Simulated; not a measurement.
MgZnO2: from a migration barrier to a jump rate

Method: DFT PBE, scalar-relativistic, plane waves, PAW. Settings: plane waves to 420 eV, k-mesh 6×6×6 (Γ-centred), Gaussian smearing 0.05 eV. No spin polarisation.

In a supercell of 16 sites an atom of Zn jumps into a neighbouring Zn vacancy, a = 3.04 Å from site to site in the perfect crystal, in a neutral cell. A nudged elastic band with 1 inner image puts the highest image 0.583 eV above the start and 0.583 eV above the end. Take it as the barrier; the order of the saddle wasn't checked, and the cell is small.

**Question.** With an assumed attempt frequency of 10¹³ s⁻¹, how often does the jump happen, and how fast does the vacancy diffuse?

**Answer.** Transition-state theory gives Γ = ν exp(−E/k_BT), and one such jump direction contributes Γa²/6 to the vacancy's diffusion coefficient averaged over directions:

```
T (K) E/k_BT      Γ (1/s)  Γa²/6 (cm²/s)
  300    22.6   1.6 × 10^3   2.5 × 10^-13
  600    11.3   1.3 × 10^8    2.0 × 10^-8
 1000     6.8  1.2 × 10^10    1.8 × 10^-6
 1500     4.5  1.1 × 10^11    1.7 × 10^-5
```

The rate reaches one jump a second at T = E/(k_B ln 10¹³) = 226 K. The number of equivalent jumps multiplies D if they link up through the crystal; a hop between two sites alone gives no long-range diffusion, which then waits on a higher barrier. In either case the atoms' own diffusion carries the vacancy concentration and a correlation factor besides. Rows above the melting point are formal, and so are rows where E/k_BT falls under about 3, since the theory needs rare jumps.

**Question.** How much does an error of 0.1 eV in the barrier matter?

**Answer.** It multiplies the rate by exp(0.1 eV/k_BT): 48 at 300 K and 3.2 at 1000 K, more than the usual doubt about ν at low temperature.

Cost: 1 run of about 41 core-minutes, on Arm Neoverse V1 (shared hosts).